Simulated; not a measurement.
NbRu: the effect of target pressure

The system is NbRu.

```
Ru Nb
1.0
     3.00000    0.00000    0.00000
     0.00000    3.00000    0.00000
     0.00000    0.00000    3.38000
Ru Nb
1 1
Cartesian
  1.5000 1.5000 1.6900
  0.0000 0.0000 0.0000
```

Alike in all runs:

| Quantity | Value |
| --- | --- |
| Program | unnamed code |
| Task | relaxation of cell and atoms |
| Functional | r2SCAN |
| Potentials or basis | built-in PAW |
| Cutoff | 500 eV (not typed: the program's choice for these potentials) |
| k mesh | 9 × 9 × 8 |
| Occupations | fermi-dirac, width 0.05 eV |
| Spin | no spin polarisation |

Each run relaxes the cell or the atoms first.

```tsv
target pressure	relaxed volume (Å³/atom)
0 GPa	15.78
2 GPa	15.65
5 GPa	?
10 GPa	15.20
20 GPa	14.71
30 GPa	14.30
```

Question: What does the run with target pressure 5 GPa give?

Answer: Relaxed volume 15.47 Å³/atom.

Worked out: In Murnaghan's law V^(-B') rises as a straight line in P. The other rows fit best with B' = 4.2, V0 = 15.78 Å³/atom and B0 = 246 GPa, which gives 15.47 Å³/atom at 5 GPa, against the run's 15.47.

Caveats: the plane-wave basis is chosen anew once the cell has moved, so the energies of steps on either side of that aren't comparable; the PAW data sets come from PBE, with cores solved anew for the run's functional, which leaves a small shift of forces and pressure.

Timing: 6 timed runs behind this (r2SCAN cell relaxation; inputs of 2 atoms) took 9.2 to 14 s of wall time each (median 11 s), on 2 threads of Intel Xeon 6975P-C (Granite Rapids). Launch command: `dft run input.yaml --threads 2 --pin off --max-ram 5632MiB --backend cpu --events-out ev --progress --plain --runs-dir out`. The hosts were shared, and the program was a development build.
